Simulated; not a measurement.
**Calculated ¹¹⁵In nuclear quadrupole resonance for ZnIn₂S₄**

Cell: a Materials Project structure (computed, not necessarily an observed phase), atoms as given.

Space group P-3m1 (No. 164); a = 3.9291, c = 28.2069 Å, γ = 120.00°.

| site | Wyckoff | site symmetry | x | y | z |
| --- | --- | --- | --- | --- | --- |
| Zn | 2d | 3m. | 0.3333 | 0.6667 | 0.5364 |
| In3 | 2d | 3m. | 0.3333 | 0.6667 | 0.1245 |
| In5 | 2c | 3m. | 0.0000 | 0.0000 | 0.7323 |
| S7 | 2d | 3m. | 0.6667 | 0.3333 | 0.5554 |
| S8 | 2d | 3m. | 0.3333 | 0.6667 | 0.2100 |
| S9 | 2d | 3m. | 0.6667 | 0.3333 | 0.0839 |
| S12 | 2d | 3m. | 0.6667 | 0.3333 | 0.3104 |

One atom of each set is listed.

All values are calculated (DFT, r2SCAN, plane waves and PAW, scalar-relativistic, 500 eV cutoff, Γ-centred 8×8×1 k-points, Fermi–Dirac smearing 0.02 eV), not measured.

¹¹⁵In: I = 9/2, Q = 772.0 mb (year-2017 value). Static lattice, zero field.

Question: Predict the zero-field ¹¹⁵In lines of each site.

Answer: For I = 9/2 and η = 0 the lines are |C_Q|/24 times 1, 2, 3 and 4; η shifts the lowest up most.

```json
{"site": "In3", "atoms": "2", "V_zz (10²¹ V/m²)": "-10.12", "C_Q (MHz)": "-189", "η": "0.00", "line frequencies (MHz)": "7.87, 15.7, 23.6, 31.5"}
{"site": "In5", "atoms": "2", "V_zz (10²¹ V/m²)": "8.19", "C_Q (MHz)": "153", "η": "0.00", "line frequencies (MHz)": "6.37, 12.7, 19.1, 25.5"}
```

Question: And for ¹¹³In (I = 9/2, Q = 761.0 mb) on In3?

Answer: C_Q scales with Q to -186 MHz, with lines at 7.76, 15.5, 23.3, 31.0 MHz.

An axis of threefold or higher order runs through In3 and In5, so V_zz lies along it and η is zero.

Without spin–orbit coupling (the program notes it for In) the gradients can shift by some per cent, and by up to a factor of two, as the program warns.

The run took 38 s of wall time (38 s of CPU time) and 1.6 GiB at its peak, on 1 thread of Intel Xeon 6975P-C (Granite Rapids) (x86_64; 44 cores open to the job, memory cap 2.5 GiB, no GPU), a shared host with a load of 0.5 a core.
